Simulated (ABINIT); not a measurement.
Here is an ABINIT 10.8.3 (patched build) calculation.

File run.abi:

```
# Pseudopotentials
pp_dirpath "./"
pseudos "Se.upf, Ti.upf"

# Structure
acell 3*1.0
rprim
     6.6820715767     0.0000000000     0.0000000000
    -3.3410357883     5.7868437353     0.0000000000
     0.0000000000     0.0000000000    11.3459156523
ntypat 2
znucl 34 22
natom 3
typat 1 1 2
xcart
     3.3410357887     1.9289479116     8.4504379778
    -0.0000000003     3.8578958238     2.8954776745
     0.0000000000     0.0000000000     0.0000000000

# Plane-wave basis
ecut 43.0

# k points
kptopt 1
ngkpt 7 7 4
nshiftk 1
shiftk 0.0 0.0 0.0

# Exchange and correlation
ixc 7

# Bands and occupations
nband 27
occopt 3
tsmear 0.00183747

# SCF cycle
nstep 100
tolvrs 1.0e-10

# Output
iomode 3
prtwf 0
prtden 0
prteig 0
prtebands 0
enunit 2
```

Potentials or basis: PseudoDojo NC SR LDA v0.4.1 standard.

The run is started by

```bash
$ mpirun --bind-to none -np 4 abinit run.abi > log 2>&1
```

Task: Predict the band gap on the k mesh.

Result: None (metal or under the smearing width).

Task: Estimate the largest force.

Result: 0.272 eV/Å.

Stress tensor (GPa, compression positive):
```
-5.26  0.00  0.00
 0.00 -5.26  0.00
 0.00  0.00 -4.00
```

Run time: the LDA single point behind this (3 atoms in its input) took 51 s (wall time) on 4 MPI ranks of Arm Neoverse V1. The host was shared with other jobs, which can slow a run.
